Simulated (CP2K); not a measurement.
Runs of CP2K 2026.2 on SiF4. The typed cell holds 10 atoms: a = 4.685 Å, b = 4.685 Å, c = 7.651 Å, α = 90.00°, β = 90.00°, γ = 109.47°. 

```tsv
potentials or basis	gap on the mesh (eV)	pressure (GPa)	largest force (eV/Å)
GTH_POTENTIALS Si GTH-BLYP-q4, F GTH-BLYP-q7; DZVP-MOLOPT-SR-GTH basis	4.83	23.2	51.55
GTH_POTENTIALS Si GTH-PBE-q4, F GTH-PBE-q7; DZVP-MOLOPT-SR-GTH basis	4.85	23.2	51.70
POTENTIAL_UZH Si GTH-SCAN-q4, F GTH-SCAN-q7; DZVP-MOLOPT-SR-GTH basis	4.96	22.6	51.50
POTENTIAL_UZH Si GTH-PBE0-q4, F GTH-PBE0-q7; DZVP-MOLOPT-SR-GTH basis	4.84	22.9	51.39
GTH_POTENTIALS Si GTH-PADE-q4, F GTH-PADE-q7; DZVP-MOLOPT-SR-GTH basis	4.81	(b)	(a)
```

Alike in all rows: task atomic charges; level PBE; no spin polarisation; cell atoms moved 0.5 Å in one direction; k mesh 5 × 5 × 3; smearing fermi-dirac 0.05 eV.

Q: Fill in the values left out.

A: (a) 48.93; (b) 19.4.

Caveats: an odd mesh through Γ misses points on the zone boundary, where band edges often lie; the basis of atomic orbitals isn't converged, which shifts pressures, moduli and gaps; the potentials were made for another functional, which shifts forces and pressure (some runs); forces of over 1 eV/Å show positions far from the minimum, so gaps and moduli don't describe the material at rest (some runs).

Cost: 5 timed runs behind this (inputs of 10 atoms) took 2.5 to 3.9 min of wall time each (median 2.8 min), on 2 threads of Intel Xeon at 2.5 GHz (Skylake/Cascade Lake). Launch command: `OMP_NUM_THREADS=2 cp2k.psmp -i sif4_charges.inp -o sif4_charges.out`. The hosts were shared with other jobs, which can slow a run.
